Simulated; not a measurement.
**Ti3AlC: pressure against volume**

Ti3AlC, Pm-3m, a = 4.179 Å. The structure is a Materials Project entry; whether it is the stable form wasn't checked. The program: PBE, PAW, 420 eV, Γ-centred 8×8×8 mesh on 5 atoms, Gaussian smearing 0.10 eV; no spin polarisation. Symmetry fixes shape and atoms, so the cell is only scaled; pressure is positive in compression.

```
V (Å³/atom) P (GPa)
     12.844        ?
     13.282    17.43
     13.719    10.72
     14.157     4.96
     14.595     0.00
     15.033    -4.26
     15.471    -7.92
     16.055   -12.01
```

**Question.** Take V0 = 14.595 Å³/atom, fit the third-order Birch–Murnaghan form to the other rows, and predict the missing pressure.

**Answer.** With the Eulerian strain f = ½[(V0/V)^(2/3) − 1] and y = P/[3f(1 + 2f)^(5/2)], the form is the line y = B0 + 1.5 B0 (B0′ − 4) f. Rows (f, y): 0.03243, 153.1; 0.02106, 153.0; 0.01026, 153.2; -0.00976, 152.8; -0.01906, 152.6; -0.03079, 152.4. Means f = 0.0006900, y = 152.85; Σ(Δf)² = 0.003004, ΣΔfΔy = 0.03397; the slope is their ratio. y = 152.8 + 11.31 f GPa, so B0 = 152.8 GPa and B0′ = 4 + 2 × (11.31)/(3 × 152.8) = 4.05. At V = 12.844, f = 0.04447, y = 153.30 and P = 25.31 GPa. The run gave 25.24 GPa, so the fit is 0.07 GPa too high, a small miss on the scale of the series.

Wall times with 5 atoms in the input, where recorded: PBE single point (7 runs), 1.7 to 2.3 s each on one thread of Intel Xeon 6975P-C (Granite Rapids); PBE cell relaxation, 11 s on 2 threads of Intel Xeon Platinum 8259CL (Skylake/Cascade Lake). This isn't a like-for-like benchmark. The hosts were shared with other jobs. The program was a development build.
